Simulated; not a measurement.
Runs of the program on VRu. The structure is cubic, space group Pm-3m (No. 221). Conventional cell: a = 2.990 Å, b = 2.990 Å, c = 2.990 Å, α = 90.00°, β = 90.00°, γ = 90.00°. Ru (site symmetry m-3m) is surrounded by 8 V at 2.59 Å. V (site symmetry m-3m) is surrounded by 8 Ru at 2.59 Å.

```tsv
task	level	cutoff (eV)	basis error allowed	pressure (GPa)	moment (μB)
single point	PBEsol	280	0.001 eV/atom	-4.7	0.41
band structure	LDA	280	0.001 eV/atom	-11.1	0.00
band structure	r2SCAN	281	0.001 eV/atom	(a)	0.80
band structure	PBEsol	280	0.001 eV/atom	-4.7	0.41
```

Alike in all rows: potentials or basis all-electron LAPW, scalar-relativistic; spin collinear, ferromagnetic start; cell as given; k mesh 9 × 9 × 9; smearing fermi-dirac 0.05 eV.

Task: Fill in the values left out.

Result: (a) 1.8.

Caveats: the starting moments weren't kept (some runs).

Time and hardware: 4 timed runs behind this (inputs of 2 atoms) took 17 to 68 s of wall time each, on 2 threads of Arm Neoverse V1. The hosts were shared, so the times are rough. The program was a development build.
